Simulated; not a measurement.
Crystal: EuZn2Sb2.

```
Eu Sb Zn
1.0
     4.51087    0.00000    0.00000
    -2.25543    3.90652    0.00000
     0.00000    0.00000    7.52255
Eu Sb Zn
1 2 2
Direct
  0.00000 0.00000 0.00000
  0.33333 0.66667 0.26743
  0.66667 0.33333 0.73257
  0.33333 0.66667 0.63850
  0.66667 0.33333 0.36150
```

The cell is a database's computed one.

| Quantity | Value |
| --- | --- |
| Program | unnamed code |
| Task | relaxation of cell and atoms |
| Functional | PBEsol |
| Potentials or basis | built-in PAW |
| Cutoff | 420 eV (not typed: the program's choice for these potentials) |
| k mesh | 7 × 7 × 4 |
| Occupations | fermi-dirac, width 0.05 eV |
| Spin | collinear spin, ferromagnetic start |
| Starting moments | [7.0, 0.0, 0.0, 0.0, 0.0] μB |

At the start: volume 26.51 Å³/atom.

Q: How do energy, volume and symmetry change on relaxing?

A: It ends after 6 steps and the volume is 25.19 Å³/atom (-5.0 %); space group P-3m1 (No. 164, to 0.05 Å); moment 6.93 μB per cell.

Step by step:
| step | energy change (eV) | largest force (eV/Å) | volume (Å³) |
| --- | --- | --- | --- |
| 1 | 0.0000 | 0.0871 | 132.56 |
| 2 | -0.0525 | 0.0562 | 124.73 |
| 3 | -0.0591 | 0.0277 | 126.20 |
| 4 | -0.0600 | 0.0139 | 126.03 |
| 5 | -0.0601 | 0.0028 | 125.97 |
| 6 | -0.0575 | 0.0024 | 125.97 |

Final structure:
```
CELL_PARAMETERS angstrom
4.48395 0.00000 0.00000
-2.24198 3.88322 0.00000
0.00000 0.00000 7.23472
ATOMIC_POSITIONS crystal
Eu 0.00000 0.00000 0.00000
Sb 0.33333 0.66667 0.26251
Sb 0.66667 0.33333 0.73749
Zn 0.33333 0.66667 0.64308
Zn 0.66667 0.33333 0.35692
```

Caveat: the plane-wave basis is chosen anew once the cell has moved, so the energies of steps on either side of that aren't comparable; a cell with one magnetic atom can't hold antiferromagnetic order, which such compounds often take; without U or exact exchange the f levels are misplaced, which can close gaps and shift moments and volumes; the PAW data sets come from PBE, with cores solved anew for the run's functional, which leaves a small shift of forces and pressure.

The PBEsol cell relaxation behind this (5 atoms in its input) took 1.8 min of wall time on 2 threads of Arm Neoverse V2, with a peak memory of 0.63 GiB. The command was `dft run input.yaml --threads 2 --pin off --max-ram 5632MiB --backend cpu --events-out ev --progress --plain --runs-dir out`. The host was shared, and the program was a development build.
